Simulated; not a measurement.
Settings and field gradients in Li2O with phosphorus replacing O

Cell: a supercell of Li2O (antifluorite type, Fm-3m) built from a Materials Project structure (computed, not necessarily an observed phase), with all atoms left at the host's positions.

Space group Fm-3m (No. 225); a = 9.3074 Å.

| site | Wyckoff | site symmetry | x | y | z |
| --- | --- | --- | --- | --- | --- |
| Li1 | 32f | .3m | 0.3750 | 0.3750 | 0.3750 |
| Li4 | 32f | .3m | 0.8750 | 0.6250 | 0.6250 |
| P | 4a | m-3m | 0.0000 | 0.0000 | 0.0000 |
| O18 | 24d | m.mm | 0.2500 | 0.2500 | 0.0000 |
| O24 | 4b | m-3m | 0.5000 | 0.5000 | 0.5000 |

One atom of each set is listed; the run and its k-mesh use a cell of 24 atoms with edges of 6.58, 6.58, 6.58 Å.

Reference run. Method: Kohn–Sham DFT, PBE, plane waves and PAW, scalar-relativistic, 420 eV cutoff, Γ-centred 4×4×4 k-points, Fermi–Dirac smearing 0.01 eV, cell charge -1.

It gives V_zz (10²¹ V/m²) O18 -1.42 (η 0.11), among others. Each of these runs changes the input as listed (caps on SCF iterations aside):

A. scf.occupations.method: fermi_dirac → cold; scf.occupations.width: 0.01 → 0.3
B. hamiltonian.pseudopotentials: {kind: paw} → {kind: paw, source: dft}; scf.lower_state_search: not typed → off

**Question.** How does each run end, and how far do the gradients move?

**Answer.** 

```tsv
run	O18 V_zz (η)	largest change of a gradient tensor, all atoms	note
A	-1.42 (0.11)	0.00	converged
B	-1.41 (0.11)	0.03	converged; another set of PAW files; cutoff taken 930 eV
```

Run B moves them most, on Li4 (V_zz from -0.032 to -0.062).

In run B the shift comes from hamiltonian.pseudopotentials: the other keys steer the path to self-consistency or leave the density as it is.

On the reference run: The defect repeats with the cell of 24 atoms, so it feels its images: sites between two images don't show the values beside a lone defect, and zeros or small values of η there can come from the images' arrangement. A uniform background compensates the cell's charge. The neighbours have not yet relaxed around the defect (largest force 2.3 eV/Å), so a real crystal will differ.

Timing: 3 timed runs behind this (inputs of 24 atoms) took 14 to 45 s of wall time each, on one thread of Intel Xeon Platinum 8488C (Sapphire Rapids). Launch command: `dft run input.yaml --threads 1 --pin off --max-ram 2560MiB --backend cpu --events-out ev --progress --plain --runs-dir out`. The machines were shared, so the times are rough. The program was a development build.
